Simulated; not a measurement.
NaFeO2-type KLuS2

**What was measured.** A measured cell of trigonal KLuS2 (space group R-3m) at 301 K, from the Crystallography Open Database (2014, doi:10.1107/S2052520613034574), has a, c = 3.949, 21.871 Å and 24.61 Å³/atom.

Level of theory: DFT, PBE, scalar-relativistic, no spin polarisation; plane waves to 420 eV with PAW datasets, 10×10×10 k-mesh, Gaussian smearing of 0.05 eV; PAW files: the program's generated set soft_2.

```xyz
4
Lattice="1.9869 1.1471 7.3498 -1.9869 1.1471 7.3498 0.0000 -2.2943 7.3498" Properties=species:S:1:pos:R:3 pbc="T T T"
K     0.0000    0.0000   11.0247
Lu    0.0000    0.0000    0.0000
S     0.0000    0.0000    5.8897
S     0.0000    0.0000   16.1598
```

The start was a prototype's sites filled with these elements; the Crystallography Open Database holds the compound in this structure.

The cell above was scaled in volume, and shape and atoms were relaxed at each volume within its symmetry. Energies are counted from the cell above.

The cell is relaxed to zero pressure at this level.

```csv
V (Å³/atom),ΔE (meV/atom),P (GPa),gap on the mesh (eV)
23.75,11.7,2.9,2.20
24.12,6.0,2.0,2.24
24.63,1.4,0.9,2.30
25.13,0.0,0.0,2.35
25.63,1.4,-0.9,2.40
26.13,5.3,-1.6,2.44
26.89,15.4,-2.6,2.50
27.64,29.8,-3.5,2.55
```

Q: What do the points give for the equilibrium volume, the bulk modulus and its pressure derivative (third-order Birch–Murnaghan)?

A: V0 = 25.12 Å³/atom, B0 = 45 GPa, B0′ = 4.5.

B0·V0 = 44.9 GPa × 25.12 Å³ = 7.04 eV/atom sets the scale: near the minimum ΔE ≈ ½ B0 V0 x², with x = V/V0 − 1, and a pressure of 0.4 GPa squeezes the volume by about 1 %. At the ends of the curve: x = −5.5 % predicts 10.5 meV/atom and the run gives 11.7; x = +10.0 % predicts 35.5 meV/atom and the run gives 29.8. Compression costs more and expansion less than the parabola says, since the crystal stiffens as it shrinks; B0′ measures that.

**Comparison.** The computed cell (3.974, 22.049 Å, 25.13 Å³/atom) differs from the database's by +2.1 % in volume, about +0.7 % in length. PBE usually overestimates volumes by a few per cent. The static lattice also lacks zero-point motion and thermal expansion, roughly 1.1 to 2.8 % in volume at 301 K by Grüneisen's rule, γ·3k_BT/(B0·V0) with γ of 1 to 2.5, so its own overestimate is larger than the figure.

Semilocal functionals underestimate band gaps, commonly by a third or more. No spin–orbit coupling, a notable omission for heavy elements.

Wall-clock times with 4 atoms in the input, where recorded: PBE fixed-volume relaxation (7 runs), 46 to 56 s each; PBE single point, 65 s. They ran on 2 threads of Arm Neoverse V1. Launch command: `dft run input.yaml --threads 2 --pin off --max-ram 2662MiB --backend cpu --events-out ev --progress --plain --runs-dir out`. The times give a sense of scale, and aren't a controlled comparison. The hosts were shared, and the program was a development build.
